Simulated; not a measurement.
SnS with Se replacing S: a run for the field gradients

```yaml
crystal:
  lattice:
    - [0.0, 8.7, 8.7]
    - [8.7, 0.0, 8.7]
    - [8.7, 8.7, 0.0]
  atoms:
    - { symbol: Sn, position: [0.1666666667, 0.1666666667, 0.1666666667] }
    - { symbol: Sn, position: [0.1666666667, 0.1666666667, 0.5] }
    - { symbol: Sn, position: [0.1666666667, 0.1666666667, 0.8333333333] }
    - { symbol: Sn, position: [0.1666666667, 0.5, 0.1666666667] }
    - { symbol: Sn, position: [0.1666666667, 0.5, 0.5] }
    - { symbol: Sn, position: [0.1666666667, 0.5, 0.8333333333] }
    - { symbol: Sn, position: [0.1666666667, 0.8333333333, 0.1666666667] }
    - { symbol: Sn, position: [0.1666666667, 0.8333333333, 0.5] }
    - { symbol: Sn, position: [0.1666666667, 0.8333333333, 0.8333333333] }
    - { symbol: Sn, position: [0.5, 0.1666666667, 0.1666666667] }
    - { symbol: Sn, position: [0.5, 0.1666666667, 0.5] }
    - { symbol: Sn, position: [0.5, 0.1666666667, 0.8333333333] }
    - { symbol: Sn, position: [0.5, 0.5, 0.1666666667] }
    - { symbol: Sn, position: [0.5, 0.5, 0.5] }
    - { symbol: Sn, position: [0.5, 0.5, 0.8333333333] }
    - { symbol: Sn, position: [0.5, 0.8333333333, 0.1666666667] }
    - { symbol: Sn, position: [0.5, 0.8333333333, 0.5] }
    - { symbol: Sn, position: [0.5, 0.8333333333, 0.8333333333] }
    - { symbol: Sn, position: [0.8333333333, 0.1666666667, 0.1666666667] }
    - { symbol: Sn, position: [0.8333333333, 0.1666666667, 0.5] }
    - { symbol: Sn, position: [0.8333333333, 0.1666666667, 0.8333333333] }
    - { symbol: Sn, position: [0.8333333333, 0.5, 0.1666666667] }
    - { symbol: Sn, position: [0.8333333333, 0.5, 0.5] }
    - { symbol: Sn, position: [0.8333333333, 0.5, 0.8333333333] }
    - { symbol: Sn, position: [0.8333333333, 0.8333333333, 0.1666666667] }
    - { symbol: Sn, position: [0.8333333333, 0.8333333333, 0.5] }
    - { symbol: Sn, position: [0.8333333333, 0.8333333333, 0.8333333333] }
    - { symbol: Se, position: [0.0, 0.0, 0.0] }
    - { symbol: S, position: [0.0, 0.0, 0.3333333333] }
    - { symbol: S, position: [0.0, 0.0, 0.6666666667] }
    - { symbol: S, position: [0.0, 0.3333333333, 0.0] }
    - { symbol: S, position: [0.0, 0.3333333333, 0.3333333333] }
    - { symbol: S, position: [0.0, 0.3333333333, 0.6666666667] }
    - { symbol: S, position: [0.0, 0.6666666667, 0.0] }
    - { symbol: S, position: [0.0, 0.6666666667, 0.3333333333] }
    - { symbol: S, position: [0.0, 0.6666666667, 0.6666666667] }
    - { symbol: S, position: [0.3333333333, 0.0, 0.0] }
    - { symbol: S, position: [0.3333333333, 0.0, 0.3333333333] }
    - { symbol: S, position: [0.3333333333, 0.0, 0.6666666667] }
    - { symbol: S, position: [0.3333333333, 0.3333333333, 0.0] }
    - { symbol: S, position: [0.3333333333, 0.3333333333, 0.3333333333] }
    - { symbol: S, position: [0.3333333333, 0.3333333333, 0.6666666667] }
    - { symbol: S, position: [0.3333333333, 0.6666666667, 0.0] }
    - { symbol: S, position: [0.3333333333, 0.6666666667, 0.3333333333] }
    - { symbol: S, position: [0.3333333333, 0.6666666667, 0.6666666667] }
    - { symbol: S, position: [0.6666666667, 0.0, 0.0] }
    - { symbol: S, position: [0.6666666667, 0.0, 0.3333333333] }
    - { symbol: S, position: [0.6666666667, 0.0, 0.6666666667] }
    - { symbol: S, position: [0.6666666667, 0.3333333333, 0.0] }
    - { symbol: S, position: [0.6666666667, 0.3333333333, 0.3333333333] }
    - { symbol: S, position: [0.6666666667, 0.3333333333, 0.6666666667] }
    - { symbol: S, position: [0.6666666667, 0.6666666667, 0.0] }
    - { symbol: S, position: [0.6666666667, 0.6666666667, 0.3333333333] }
    - { symbol: S, position: [0.6666666667, 0.6666666667, 0.6666666667] }
kpoints:
  mp_grid: { grid: [2, 2, 2] }
scf:
  occupations: { method: fermi_dirac, width: 0.01 }
  mixing: { algorithm: anderson, beta: 0.005, ndim: 1 }
  max_iter: 50
hamiltonian:
  xc: pbe
  pseudopotentials: { kind: paw }
output:
  forces: true
  stress: true
  populations: true
  efg:
    quadrupole_moments_barn: { Sn: -0.132, S: -0.0694 }
    contact_densities: true
```

The quadrupole moment typed for Sn is that of the 23.9 keV Mössbauer state of ¹¹⁹Sn; the ground state has I = 1/2 and no quadrupole moment.

```sh
dft run input.yaml --threads 4 --pin off --max-ram 8192MiB --backend cpu --events-out ev --progress --plain --runs-dir out
```

(1) What happens when this input is run?

Results:

(1) No converged result was reached. The input holds mixing far too weak. The program says:

```
Error: did not converge after 50 iterations: dr2 = 5.00e-3 (threshold 1.00e-7), under the density mixer `anderson`; raise `scf.max_iter`, which need not help a stalled SCF, or adjust the mixing (`scf.mixing`) or, under a smearing, its width (`scf.occupations.width`, in either direction: another width is another result); this SCF holds its density and magnetisation to the symmetry operations that it keeps, and cannot end on a state that breaks one of them: if the state sought breaks one, re-run with `crystal.symmetry.detect: false`, without `crystal.symmetry.time_reversal: true`, on a non-collinear deck whose state breaks time reversal, with `crystal.symmetry.time_reversal: false` beside it …
```

```
SCF iter   1: F=—  HF=-191598.958190 eV  |F-HF|=—  |Δ(HF+E_count)|=         —  Δρ=8.51e-4  dr2=9.96e-3  ethr=1.77e-3  ⟨swp⟩=6.3  Hψ=3846  notcnv=0  defer=7
preconditioner: auto → Resta (q_TF=auto, 2.359 Å⁻¹)  ε∞=3.2  [insulator: Δε(μ)=0.650 eV  Ē_g=16.178 eV  σ=0.010 eV  W_gap=1.00  n_scr=282 (ndim 1)  ℏωp=23.8 eV  f_vac=0.000  D(μ)=0.00/eV (n_scr^D=0)  ε∞_Penn≈3.2]
SCF iter   2: F=—  HF=-191598.935976 eV  |F-HF|=—  |Δ(HF+E_count)|=   2.22e-2  Δρ=8.04e-4  dr2=1.02e-2  ethr=1.81e-6  ⟨swp⟩=2.3  Hψ=2004  notcnv=0  defer=112
SCF iter   3: F=—  HF=-191598.935965 eV  |F-HF|=—  |Δ(HF+E_count)|=   1.15e-5  Δρ=7.98e-4  dr2=1.00e-2  ethr=1.81e-6  ⟨swp⟩=1.0  Hψ=852  notcnv=0  defer=112
SCF iter   4: F=—  HF=-191598.936002 eV  |F-HF|=—  |Δ(HF+E_count)|=   3.74e-5  Δρ=7.93e-4  dr2=9.90e-3  ethr=1.81e-6  ⟨swp⟩=1.0  Hψ=852  notcnv=0  defer=112
SCF iter   5: F=—  HF=-191598.935971 eV  |F-HF|=—  |Δ(HF+E_count)|=   3.14e-5  Δρ=7.88e-4  dr2=9.75e-3  ethr=1.80e-6  ⟨swp⟩=1.0  Hψ=852  notcnv=0  defer=112
SCF iter   6: F=—  HF=-191598.935958 eV  |F-HF|=—  |Δ(HF+E_count)|=   1.27e-5  Δρ=7.83e-4  dr2=9.60e-3  ethr=1.77e-6  ⟨swp⟩=1.0  Hψ=852  notcnv=0  defer=112
SCF iter   7: F=—  HF=-191598.935950 eV  |F-HF|=—  |Δ(HF+E_count)|=   8.49e-6  Δρ=7.78e-4  dr2=9.45e-3  ethr=1.75e-6  ⟨swp⟩=1.0  Hψ=852  notcnv=0  defer=112
SCF iter   8: F=—  HF=-191598.935931 eV  |F-HF|=—  |Δ(HF+E_count)|=   1.87e-5  Δρ=7.73e-4  dr2=9.31e-3  ethr=1.72e-6  ⟨swp⟩=1.0  Hψ=852  notcnv=0  defer=112
SCF iter   9: F=—  HF=-191598.935916 eV  |F-HF|=—  |Δ(HF+E_count)|=   1.46e-5  Δρ=7.68e-4  dr2=9.17e-3  ethr=1.69e-6  ⟨swp⟩=1.0  Hψ=852  notcnv=0  defer=112
...
SCF iter  41: F=—  HF=-191598.935587 eV  |F-HF|=—  |Δ(HF+E_count)|=   1.59e-5  Δρ=6.25e-4  dr2=5.69e-3  ethr=1.05e-6  ⟨swp⟩=1.0  Hψ=852  notcnv=0  defer=112
SCF iter  42: F=—  HF=-191598.935584 eV  |F-HF|=—  |Δ(HF+E_count)|=   2.41e-6  Δρ=6.21e-4  dr2=5.61e-3  ethr=1.04e-6  ⟨swp⟩=1.0  Hψ=852  notcnv=0  defer=112
SCF iter  43: F=—  HF=-191598.935576 eV  |F-HF|=—  |Δ(HF+E_count)|=   8.39e-6  Δρ=6.17e-4  dr2=5.53e-3  ethr=1.02e-6  ⟨swp⟩=1.0  Hψ=852  notcnv=0  defer=112
SCF iter  44: F=—  HF=-191598.935561 eV  |F-HF|=—  |Δ(HF+E_count)|=   1.53e-5  Δρ=6.13e-4  dr2=5.45e-3  ethr=1.01e-6  ⟨swp⟩=1.0  Hψ=852  notcnv=0  defer=112
SCF iter  45: F=—  HF=-191598.935565 eV  |F-HF|=—  |Δ(HF+E_count)|=   4.74e-6  Δρ=6.10e-4  dr2=5.37e-3  ethr=9.91e-7  ⟨swp⟩=1.0  Hψ=852  notcnv=0  defer=112
SCF iter  46: F=—  HF=-191598.935563 eV  |F-HF|=—  |Δ(HF+E_count)|=   2.38e-6  Δρ=6.06e-4  dr2=5.29e-3  ethr=9.76e-7  ⟨swp⟩=1.0  Hψ=852  notcnv=0  defer=112
SCF iter  47: F=—  HF=-191598.935497 eV  |F-HF|=—  |Δ(HF+E_count)|=   6.60e-5  Δρ=6.02e-4  dr2=5.21e-3  ethr=9.62e-7  ⟨swp⟩=1.0  Hψ=852  notcnv=0  defer=112
SCF iter  48: F=—  HF=-191598.936075 eV  |F-HF|=—  |Δ(HF+E_count)|=   5.78e-4  Δρ=5.98e-4  dr2=5.14e-3  ethr=9.48e-7  ⟨swp⟩=8.0  Hψ=3389  notcnv=0
SCF iter  49: F=—  HF=-191598.936072 eV  |F-HF|=—  |Δ(HF+E_count)|=   2.90e-6  Δρ=5.95e-4  dr2=5.06e-3  ethr=9.34e-7  ⟨swp⟩=1.0  Hψ=1854  notcnv=0
SCF iter  50: F=—  HF=-191598.936290 eV  |F-HF|=—  |Δ(HF+E_count)|=   2.18e-4  Δρ=5.91e-4  dr2=5.00e-3  ethr=9.21e-7  ⟨swp⟩=1.0  Hψ=1854  notcnv=0
```

Against a sound input the change was `scf.mixing`: not typed → {algorithm: anderson, beta: 0.005, ndim: 1}; `scf.max_iter`: not typed → 50.

With the sound settings the run converges and gives V_zz (10²¹ V/m²) Sn1 -0.014 (η 0.00), Sn3 -2.01 (η 0.00), Sn5 0.036 (η 0.25), S29 0.047 (η 0.65), S32 -0.004 (η 0.00), S42 0.025 (η 0.00), and under 0.004 at the other sites; a site carries the number of its first atom in the input. The defect repeats with the cell of 54 atoms, so it feels its images: sites between two images don't show the values beside a lone defect, and zeros or small values of η there can come from the images' arrangement. Without spin–orbit coupling (the program notes it for Sn) the gradients can shift by some per cent, and by up to a factor of two, as the program warns. With a gap of 0.6 eV on this mesh, small gradients can still move by 0.1 × 10²¹ V/m² or more as the k-mesh gets denser. The neighbours have not yet relaxed around the defect (largest force 0.35 eV/Å), so a real crystal will differ.

Of two timed runs behind this (inputs of 54 atoms; 1 unconverged or failed), the shorter lasted 25 s of wall time and the longer 34 s, on 4 threads of Intel Xeon 6975P-C (Granite Rapids). The hosts were shared, so the times are rough. The program was a development build.
